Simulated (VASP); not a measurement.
# TaN (P6_3/mmc) in VASP: further runs

The runs below take TaN through single point, with PBE+U.

Everything below comes from runs of VASP 6.6.1. Logs are shortened: lines on timing, memory, paths and dates and some standing lists are left out, and cuts for length are marked.

## (1) The crystal as given

The structure is hexagonal, space group P6_3/mmc (No. 194). Conventional cell: a = 3.048 Å, b = 3.048 Å, c = 4.918 Å, α = 90.00°, β = 90.00°, γ = 120.00°. Around Ta (site symmetry -3m) lie 6 N at 2.15 Å and 2 Ta at 2.46 Å. N (site symmetry -6m2) is surrounded by 6 Ta at 2.15 Å.

## (2) Single point, PBE+U, collinear spin, typed start

Contents of INCAR:

```
SYSTEM = TaN
PREC = Accurate
ENCUT = 520
EDIFF = 1E-7
ISMEAR = 0
SIGMA = 0.05
LREAL = .FALSE.
LASPH = .TRUE.
NELM = 150
ALGO = Normal
ISIF = 2
LWAVE = .FALSE.
LCHARG = .FALSE.
ISPIN = 2
MAGMOM = 2 -2 0 0
LORBIT = 11
LMAXMIX = 4
LDAU = .TRUE.
LDAUTYPE = 2
LDAUL = 2 -1
LDAUU = 4 0
LDAUJ = 0 0
LDAUPRINT = 1
GGA = PE
NBANDS = 28
```

Contents of KPOINTS:

```
regular mesh
0
G
  7 7 4
  0 0 0
```

Contents of POSCAR:

```
TaN
1.0
    3.0480018400      0.0000000000      0.0000000000
   -1.5240009200      2.6396470300      0.0000000000
    0.0000000000      0.0000000000      4.9179997800
Ta N
2 2
Direct
    0.0000000000      0.0000000000      0.0000000000
    0.0000000000      0.0000000000      0.5000000000
    0.3333333333      0.6666666667      0.2500000000
    0.6666666667      0.3333333333      0.7500000000
```

Potentials or basis: VASP PAW PBE potentials, release 64 (Ta_pv, N).

Run with:

```
$ cat potpaw_PBE.64/Ta_pv/POTCAR potpaw_PBE.64/N/POTCAR > POTCAR
$ mpirun -np 1 vasp_std > vasp.out
```

OUTCAR:

```text
SYSTEM = TaN
   PREC = Accurate
   ENCUT = 520
   EDIFF = 1E-7
   ISMEAR = 0
   LREAL = .FALSE.
   LASPH = .TRUE.
   NELM = 150
   ISIF = 2
   ISPIN = 2
   LORBIT = 11
   GGA = PE

 ion  position               nearest neighbor table
   1  0.000  0.000  0.000-   3 2.15   4 2.15   4 2.15   3 2.15   4 2.15   3 2.15   2 2.46   2 2.46

   2  0.000  0.000  0.500-   3 2.15   4 2.15   4 2.15   3 2.15   4 2.15   3 2.15   1 2.46   1 2.46

   3  0.333  0.667  0.250-   1 2.15   2 2.15   1 2.15   2 2.15   1 2.15   2 2.15
   4  0.667  0.333  0.750-   1 2.15   2 2.15   1 2.15   2 2.15   1 2.15   2 2.15

  LATTYP: Found a hexagonal cell.
 ALAT       =     3.0480018400
 C/A-ratio  =     1.6135160142

  Lattice vectors:

 A1 = (   3.0480018400,   0.0000000000,   0.0000000000)
 A2 = (  -1.5240009200,   2.6396470300,   0.0000000000)
 A3 = (   0.0000000000,   0.0000000000,   4.9179997800)

Analysis of symmetry for initial positions (statically):
=====================================================================
 Subroutine PRICEL returns:
 Original cell was already a primitive cell.

 Routine SETGRP: Setting up the symmetry group for a
 hexagonal supercell.

 Subroutine GETGRP returns: Found 24 space group operations
 (whereof 12 operations were pure point group operations)
 out of a pool of 24 trial point group operations.

The static configuration has the point symmetry D_3d.
 The point group associated with its full space group is D_6h.

Analysis of symmetry for dynamics (positions and initial velocities):
=====================================================================
 Subroutine PRICEL returns:
 Original cell was already a primitive cell.

 Routine SETGRP: Setting up the symmetry group for a
 hexagonal supercell.

 Subroutine GETGRP returns: Found 24 space group operations
 (whereof 12 operations were pure point group operations)
 out of a pool of 24 trial point group operations.

The dynamic configuration has the point symmetry D_3d.
 The point group associated with its full space group is D_6h.

Analysis of structural, dynamic, and magnetic symmetry:
=====================================================================
 Subroutine PRICEL returns:
 Original cell was already a primitive cell.

 Routine SETGRP: Setting up the symmetry group for a
 hexagonal supercell.

 Subroutine GETGRP returns: Found 24 space group operations
 (whereof 12 operations were pure point group operations)
 out of a pool of 24 trial point group operations.

The overall configuration has the point symmetry D_3d.
[... 211 lines left out ...]
  o =  0.3871  v =  0.0000  0.0000  0.0000  0.0000  0.0000 -0.0000 -0.0000  1.0000  0.0000  0.0000      0.0000  0.0000  0.0000  0.0000  0.0000  0.0000  0.0000  0.0000  0.0000  0.0000
  o =  0.3871  v = -0.0000 -0.0000  1.0000  0.0000  0.0000  0.0000  0.0000  0.0000  0.0000  0.0000      0.0000  0.0000  0.0000  0.0000  0.0000  0.0000  0.0000  0.0000  0.0000  0.0000

 number of electron      32.0000002 magnetization      -0.0000000

 Free energy of the ion-electron system (eV)
  ---------------------------------------------------
  ext. energy  EPLUGINS =         0.00000000
  ---------------------------------------------------
  free energy    TOTEN  =       -33.51194281 eV

  energy without entropy =      -33.51025137  energy(sigma->0) =      -33.51109709

 E-fermi :  10.4581     XC(G=0): -13.7586

 val. band max:       10.4506250885   @ k =   0.4286   0.1429   0.2500
 cond. band min:      10.5768235285   @ k =   0.0000   0.0000   0.5000
 fundamental gap:      0.1261984400
 Fermi energy:        10.4580530936

 spin component 1

 k-point     1 :       0.0000    0.0000    0.0000
  band No.  band energies     occupation
      1     -27.4891      1.00000
      2     -25.7208      1.00000
      3     -25.7208      1.00000
      4     -25.3519      1.00000
      5     -25.3519      1.00000
      6     -24.4856      1.00000
[... 733 lines left out ...]
     27      21.0475      0.00000
     28      21.0475      0.00000
 Fermi energy:        10.4580530936

 spin component 2

 k-point     1 :       0.0000    0.0000    0.0000
  band No.  band energies     occupation
      1     -27.4891      1.00000
      2     -25.7208      1.00000
      3     -25.7208      1.00000
      4     -25.3519      1.00000
      5     -25.3519      1.00000
      6     -24.4856      1.00000
[... 733 lines left out ...]
     27      21.0475      0.00000
     28      21.0475      0.00000

------------------------ aborting loop because EDIFF is reached ----------------------------------------

  FORCE on cell =-STRESS in cart. coord.  units (eV):
  Direction    XX          YY          ZZ          XY          YZ          ZX
  --------------------------------------------------------------------------------------
  -------------------------------------------------------------------------------------
  Total       10.9881024     10.9881025     34.0291051      0.0000000      0.0000000      0.0000000
  in kB      444.9218093    444.9218113   1377.8804044      0.0000000      0.0000000      0.0000000
  external PRESSURE =     755.9080083 kB  Pullay stress =       0.0000000 kB

 VOLUME and BASIS-vectors are now :
 -----------------------------------------------------------------------------
  energy-cutoff  :      520.00
  volume of cell :       39.57
      direct lattice vectors                 reciprocal lattice vectors
     3.048001840  0.000000000  0.000000000     0.328083791  0.189419265  0.000000000
    -1.524000920  2.639647030  0.000000000     0.000000000  0.378838530  0.000000000
     0.000000000  0.000000000  4.917999780     0.000000000  0.000000000  0.203334698

 POSITION                                       TOTAL-FORCE (eV/Angst)
 -----------------------------------------------------------------------------------
      0.00000      0.00000      0.00000         0.000000      0.000000      0.000000
      0.00000      0.00000      2.45900         0.000000      0.000000      0.000000
     -0.00000      1.75976      1.22950         0.000000      0.000000      0.000000
      1.52400      0.87988      3.68850        -0.000000     -0.000000     -0.000000
 -----------------------------------------------------------------------------------
    total drift:                               -0.000000      0.000000      0.000000

  FREE ENERGIE OF THE ION-ELECTRON SYSTEM (eV)
  ---------------------------------------------------
  free  energy   TOTEN  =       -33.5119428118 eV

  energy  without entropy=      -33.5102513650  energy(sigma->0) =      -33.51109709

 total charge

# of ion       s       p       d       tot
------------------------------------------
    1        0.341   6.311   2.600   9.252
    2        0.341   6.311   2.600   9.252
    3        1.239   2.613   0.000   3.852
    4        1.239   2.613   0.000   3.852
--------------------------------------------------
tot          3.161  17.847   5.200  26.208

 magnetization (x)

# of ion       s       p       d       tot
------------------------------------------
    1       -0.000  -0.000  -0.000  -0.000
    2        0.000   0.000   0.000   0.000
    3        0.000   0.000   0.000   0.000
    4        0.000   0.000   0.000   0.000
--------------------------------------------------
tot          0.000   0.000   0.000   0.000
```

It took 94 s on 1 thread of Intel Xeon Platinum 8375C at 2.90GHz (Ice Lake), shared host; peak memory 0.2 GiB.

What came out:

```yaml
Free_energy: -33.5119 eV
Pressure: 75.6 GPa
Band_gap_on_the_k_mesh: none (metal or under the smearing width)
Net_moment: 0.00 μB per cell
Valence_electrons_inside_the_program's_atomic_spheres: Ta 9.25; N 3.85
```

Eigenvalues of the final occupation matrices:
| site | spin | trace | eigenvalues |
| --- | --- | --- | --- |
| site 1 d | 1 | 1.33 | 0.21 0.21 0.26 0.26 0.39 |
| site 1 d | 2 | 1.33 | 0.21 0.21 0.26 0.26 0.39 |
| site 2 d | 1 | 1.33 | 0.21 0.21 0.26 0.26 0.39 |
| site 2 d | 2 | 1.33 | 0.21 0.21 0.26 0.26 0.39 |

Caveat: the pressure on the cell as given is tens of GPa. The state reached can hang on the start; a lower one may exist.

## (3) Single point, PBE+U, collinear spin, zero start

Contents of INCAR:

```
PREC = Accurate
ENCUT = 520
EDIFF = 1E-6
ISMEAR = 0
SIGMA = 0.05
LREAL = F
LASPH = T
NELM = 150
ALGO = Fast
ISIF = 2
LWAVE = F
LCHARG = F
ISPIN = 2
MAGMOM = 0 0 0 0
LORBIT = 11
LMAXMIX = 4
LDAU = T
LDAUTYPE = 2
LDAUL = 2 -1
LDAUU = 4 0
LDAUJ = 0 0
LDAUPRINT = 1
GGA = PE
NBANDS = 28
```

Contents of KPOINTS:

```
regular mesh
0
Gamma
  7 7 4
```

POSCAR is that of step 2.

Potentials or basis: VASP PAW PBE potentials, release 64 (Ta_pv, N).

Run with:

```
$ cat potpaw_PBE.64/Ta_pv/POTCAR potpaw_PBE.64/N/POTCAR > POTCAR
$ mpirun -np 1 vasp_std > vasp.out
```

It took 86 s on 1 thread of Intel Xeon Platinum 8375C at 2.90GHz (Ice Lake), shared host; peak memory 0.2 GiB.

The run converged. Its results:

| Property | Result |
| --- | --- |
| Free energy | -33.5119 eV |
| Pressure | 75.6 GPa |
| Band gap on the k mesh | none (metal or under the smearing width) |
| Net moment | 0.00 μB per cell |
| Valence electrons inside the program's atomic spheres | Ta 9.25; N 3.85 |

Stress tensor (GPa, compression positive):
```
 44.49   0.00   0.00
  0.00  44.49   0.00
  0.00   0.00 137.79
```

Levels at points of the mesh, in eV from the Fermi level:
Spin up:
| k point | band 12 | band 13 | band 14 | band 15 | band 16 | band 17 | band 18 | band 19 | band 20 | band 21 |
| --- | --- | --- | --- | --- | --- | --- | --- | --- | --- | --- |
| (0.00, 0.00, 0.00) | -5.54 | -3.98 | -3.98 | -3.97 | -1.73 | -1.73 | -0.40 | -0.40 | 2.36 | 3.86 |
| (0.00, 0.00, 0.50) | -6.49 | -6.49 | -6.49 | -0.31 | -0.31 | 0.12 | 0.12 | 0.12 | 0.12 | 4.69 |
Spin down:
```
           k point  band 13  band 14  band 15  band 16  band 17  band 18  band 19  band 20
(0.00, 0.00, 0.00)    -3.98    -3.98    -3.97    -1.73    -1.73    -0.40    -0.40     2.36
(0.00, 0.00, 0.50)    -6.49    -6.49    -0.31    -0.31     0.12     0.12     0.12     0.12
```

Eigenvalues of the final occupation matrices:
```
    site  spin  trace               eigenvalues
site 1 d     1   1.33  0.21 0.21 0.26 0.26 0.39
site 1 d     2   1.33  0.21 0.21 0.26 0.26 0.39
site 2 d     1   1.33  0.21 0.21 0.26 0.26 0.39
site 2 d     2   1.33  0.21 0.21 0.26 0.26 0.39
```

Caveat: the pressure on the cell as given is tens of GPa. The run has no spin-orbit coupling, so splittings on Ta are missing.

## (4) Single point, PBE+U, collinear spin, zero start

Contents of INCAR:

```
PREC = Accurate
ENCUT = 520
EDIFF = 1E-6
ISMEAR = 0
SIGMA = 0.05
LREAL = False
LASPH = True
NELM = 150
ALGO = Normal
ISIF = 2
LWAVE = False
LCHARG = False
ISPIN = 2
MAGMOM = 0 0 0 0
LORBIT = 11
LMAXMIX = 4
LDAU = True
LDAUTYPE = 2
LDAUL = 2 -1
LDAUU = 4 0
LDAUJ = 0 0
LDAUPRINT = 1
GGA = PE
NBANDS = 28
```

Contents of KPOINTS:

```
Automatic mesh
0
Gamma
  7 7 4
```

POSCAR is that of step 3.

Run with:

```
$ cat potpaw_PBE.64/Ta_pv/POTCAR potpaw_PBE.64/N/POTCAR > POTCAR
$ mpirun -np 1 vasp_std > vasp.out
```

Run time: 62 s. Hardware: 1 thread of Intel Xeon Platinum 8375C at 2.90GHz (Ice Lake), shared host; peak memory 0.2 GiB.

The run converged. Its results:

| Item | Value |
| --- | --- |
| Free energy | -33.5119 eV |
| Pressure | 75.6 GPa |
| Band gap on the k mesh | none (metal or under the smearing width) |
| Net moment | 0.00 μB per cell |
| Valence electrons inside the program's atomic spheres | Ta 9.25; N 3.85 |

Stress tensor (GPa, compression positive):
```
 44.50   0.00   0.00
  0.00  44.50   0.00
  0.00   0.00 137.79
```

Levels at points of the mesh, in eV from the Fermi level:
Spin up:
```
           k point  band 12  band 13  band 14  band 15  band 16  band 17  band 18  band 19  band 20  band 21
(0.00, 0.00, 0.00)    -5.54    -3.98    -3.98    -3.97    -1.73    -1.73    -0.40    -0.40     2.36     3.86
(0.00, 0.00, 0.50)    -6.49    -6.49    -6.49    -0.31    -0.31     0.12     0.12     0.12     0.12     4.69
```
Spin down:
```tsv
k point	band 13	band 14	band 15	band 16	band 17	band 18	band 19	band 20
(0.00, 0.00, 0.00)	-3.98	-3.98	-3.97	-1.73	-1.73	-0.40	-0.40	2.36
(0.00, 0.00, 0.50)	-6.49	-6.49	-0.31	-0.31	0.12	0.12	0.12	0.12
```

Eigenvalues of the final occupation matrices:
```
    site  spin  trace               eigenvalues
site 1 d     1   1.33  0.21 0.21 0.26 0.26 0.39
site 1 d     2   1.33  0.21 0.21 0.26 0.26 0.39
site 2 d     1   1.33  0.21 0.21 0.26 0.26 0.39
site 2 d     2   1.33  0.21 0.21 0.26 0.26 0.39
```

Caveat: the pressure on the cell as given is tens of GPa. The state reached can hang on the start; a lower one may exist.
